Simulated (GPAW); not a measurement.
Crystal: Zn.

```
Zn
1.0
     2.67000    0.00000    0.00000
    -1.33500    2.31229    0.00000
     0.00000    0.00000    4.96600
Zn
2
Direct
  0.66667 0.33333 0.75000
  0.33333 0.66667 0.25000
```

```yaml
Program: GPAW 26.7.0
Task: relaxation of cell and atoms
Functional: PBEsol
Dispersion: D3
Potentials_or_basis: PAW data sets generated in the run's folder for this functional
Cutoff: 600 eV
Basis: pw
k_mesh: 8 × 8 × 4
Occupations: fermi-dirac, width 0.05 eV
Spin: no spin polarisation
```

At the start: pressure -8.8 GPa; volume 15.33 Å³/atom.

Question: How do energy, volume and symmetry change on relaxing?

Answer: Over 10 steps the energy falls by 89.5 meV/atom and the volume is 13.37 Å³/atom (-12.8 %); space group P6_3/mmc (No. 194, to 0.05 Å).

The path:
| step | energy change (eV) | largest force (eV/Å) | pressure (GPa) | volume (Å³) |
| --- | --- | --- | --- | --- |
| 1 | 0.0000 | 0.0001 | -8.78 | 30.66 |
| 2 | -0.0287 | 0.0000 | -7.84 | 30.11 |
| 3 | -0.1100 | 0.0001 | 4.07 | 26.18 |
| 4 | -0.1220 | 0.0001 | -0.01 | 27.13 |
| 5 | -0.1258 | 0.0000 | 0.02 | 27.09 |
| 6 | -0.1597 | 0.0000 | -0.17 | 26.78 |
| 7 | -0.1046 | 0.0000 | 4.98 | 25.73 |
| 8 | -0.1776 | 0.0000 | 0.09 | 26.71 |
| 9 | -0.1705 | 0.0000 | -0.21 | 26.79 |
| 10 | -0.1790 | 0.0000 | -0.03 | 26.74 |

Final structure:
```
CELL_PARAMETERS angstrom
2.64619 0.00000 0.00000
-1.32310 2.29167 0.00000
0.00000 0.00000 4.40905
ATOMIC_POSITIONS crystal
Zn 0.66667 0.33333 0.75000
Zn 0.33333 0.66667 0.25000
```

Caveat: the real-space grid changes only in steps as the cell moves; the volume moved by -13 % from the deposited cell, more than functionals usually miss; pairwise dispersion overbinds metals, which lowers pressure and volume.

The PBEsol+D3 cell relaxation behind this (2 atoms in its input) needed 91 s (wall time) on one thread of Arm Neoverse V2. The host was shared, so the time is rough.
